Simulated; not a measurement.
# EuSe (Fm-3m): spiral energies by the generalised Bloch theorem

```
Eu Se
1.0
     0.00000    3.09550    3.09550
     3.09550    0.00000    3.09550
     3.09550    3.09550    0.00000
Eu Se
1 1
Direct
  0.00000 0.00000 0.00000
  0.50000 0.50000 0.50000
```

The geometry is a structure as deposited in COD, held fixed and not relaxed.

Functional, mesh and filling: LDA, 12×12×12 k mesh, Fermi–Dirac smearing of 0.05 eV. PAW means the program on its default frozen-core files; LAPW is all-electron LAPW. Site moments are integrated in spheres about the atoms, whose radii differ between the methods. Start moments of the first PAW run (μB): Eu1 6.8.

Flat spirals without spin–orbit coupling: moments start in the xy plane and turn about z by q·R from cell to cell, and their directions inside a cell are free. q runs from Γ to L = (0.500, 0.500, 0.500) in reciprocal cell vectors. Energies count from each method's run at q = 0. Each q is a vector of the k mesh, and the mesh is shifted by q/2 where needed, so that both spin components are sampled on the same points as at q = 0.

| fraction of Γ–L | q (1/Å) | ΔF PAW (meV/cell) | ΔF LAPW (meV/cell) | largest moment, PAW (μB) |
| --- | --- | --- | --- | --- |
| 0.000 | 0.000 | 0.0 | 0.0 | 6.79 |
| 0.167 | 0.146 | +0.4 | – | 6.79 |
| 0.333 | 0.293 | +2.9 | +3.0 | 6.78 |
| 0.500 | 0.439 | +7.9 | – | 6.78 |
| 0.667 | 0.586 | +13.1 | +13.0 | 6.77 |
| 0.833 | 0.732 | +16.2 | – | 6.77 |
| 1.000 | 0.879 | +17.3 | – | 6.77 |

q = 0 is the lowest point, but the next lies within 2.0 meV per cell, which this mesh may not resolve.

The line ends at half a reciprocal vector. Fit ΔF(f) = A₁(1 − cos πf) + A₂(1 − cos 2πf) to the PAW points, leaving out f = 0.833. What does it give?

A₁ = +8.8 and A₂ = -0.5 meV/cell, with a worst miss of 0.7 meV. At f = 0.833 the fit gives +16.2 meV against the computed +16.2. In a Heisenberg model A₁ and A₂ sum the couplings to the first and second lattice planes normal to q.

A further pair of PAW runs: spiral at 0.5 of the way from Γ to L, mesh halved and not shifted, against the same at q = 0. What is the energy difference?

+9.4 meV/cell, with a largest moment of 6.78 μB. The halved mesh isn't converged.

The PAW files were made with PBE; the program remakes their cores once for the run's functional and then keeps them frozen. Without U a semilocal functional puts the f levels too near the Fermi level, which can change moments and the order of magnetic states; site and cell moments are spin moments. Spin–orbit coupling is left out although heavy atoms are present. In at least one run the program's final test of stability wasn't made or came to no verdict. With open f shells a run can end in a state that isn't the lowest. These are results for the start and cell typed. The real compound can order otherwise, in a larger cell, or not at all, since semilocal functionals without spin fluctuations often overstate magnetism; near a collapse of the moment, mesh and smearing move it by tens of per cent.

Timing: 12 timed runs behind this (inputs of 2 atoms) took 9.6 s to 6.9 min of wall time each (median 1.8 min), on 2 threads of Intel Xeon at 2.6 GHz (Ice Lake). Launch command: `dft run input.yaml --threads 2 --pin off --max-ram 5120MiB --backend cpu --events-out ev --progress --plain --runs-dir out`. The hosts were shared, and the program was a development build.
